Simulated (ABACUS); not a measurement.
Crystal: HgI2.

```xyz
6
Lattice="2.3668 -3.7041 0.0000 2.3668 3.7041 0.0000 0.0000 0.0000 13.9430" Properties=species:S:1:pos:R:3 pbc="T T T"
Hg    2.3668    1.1750    7.0259
Hg    2.3668   -1.1750    0.0544
I     2.3668   -0.6897    5.1742
I     2.3668    0.6897   12.1457
I     2.3668    3.0418    8.8789
I     2.3668   -3.0418    1.9074
```

Base run:

| Property | Result |
| --- | --- |
| Program | ABACUS 3.10.1 |
| Functional | PBEsol |
| Potentials or basis | PseudoDojo NC SR 0.4.1 PBEsol standard |
| Cutoff | 966 eV |
| Density cutoff | 3864 eV |
| Basis | plane waves |
| k mesh | 7 × 7 × 2 |
| Occupations | fermi-dirac, width 0.05 eV |
| Spin | no spin polarisation |

Its results: band gap on the k mesh 2.03 eV, indirect (least direct gap 2.19 eV); pressure -0.2 GPa; largest force 0.114 eV/Å.

Q: The run is repeated on the same cell with these changes: k mesh from 7 × 7 × 2 to 6 × 6 × 2. What comes out?

A: Band gap on the k mesh 1.96 eV, indirect (least direct gap 2.18 eV); pressure -0.1 GPa; largest force 0.114 eV/Å.

Caveats: spin-orbit coupling is left out, which moves the levels of the heavy elements; this functional lacks dispersion, which binds the layers, so the pressure and a relaxed spacing across them are unreliable; an odd mesh through Γ misses points on the zone boundary, where band edges often lie (some runs).

Not every run made on this cell is shown here.

Wall times with 6 atoms in the input: PBEsol band structure, 82 s; PBEsol single point, 84 s. They ran on 4 MPI ranks of Intel Xeon 6975P-C (Granite Rapids). Launch command: `OMP_NUM_THREADS=1 mpirun -np 4 abacus > log`. Each time covers all that its run computed. The hosts were shared with other jobs.
